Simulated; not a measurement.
Energy landscape near a Na3Al structure

Computed with DFT PBE, scalar-relativistic, plane waves, PAW.

Cutoff 420 eV; k points 8×8×8 on the computed 4-atom cell (Γ-centred); Gaussian smearing, width 0.10 eV; no spin polarisation.

Reference cell:

```
Na Al
1.0
     0.00000    3.83300    3.83300
     3.83300    0.00000    3.83300
     3.83300    3.83300    0.00000
Na Al
3 1
Direct
  0.25000 0.25000 0.25000
  0.75000 0.75000 0.75000
  0.50000 0.50000 0.50000
  0.00000 0.00000 0.00000
```

Each variant moves atoms of this cell by the vectors given, if any (Å), and then applies a symmetric strain (tensor components, Cartesian axes). The reference cell isn't relaxed at this level. Energies are per atom at zero smearing, counted from the lowest variant. Pressure is positive in compression.

1. no strain; moves: Al4 (0.000, 0.375, 0.000)
2. strain (xx yy zz yz xz xy, %) -3.33 -1.99 -3.64 0.84 0.00 0.00; moves: Na1 (-0.011, 0.000, 0.000); Na2 (-0.028, 0.000, 0.000); Na3 (0.051, 0.000, 0.000); Al4 (-0.012, 0.000, 0.000)
3. no strain; moves: Na2 (-0.128, 0.185, 0.001)
4. no strain; moves: Na1 (0.101, -0.074, -0.083)

```csv
result,ΔE (meV/atom),P (GPa),largest force (eV/Å)
A,0.0,0.08,0.21
B,9.5,1.73,0.09
C,19.8,0.43,0.51
D,5.2,0.13,0.33
```

Q: Which variant gave which result?

A: A is 4, B is 2, C is 1, D is 3.

Cost: 4 timed runs behind this (PBE single point; inputs of 4 atoms) needed 11 to 62 s of wall time each, on one thread (processor not recorded). The program was a development build.
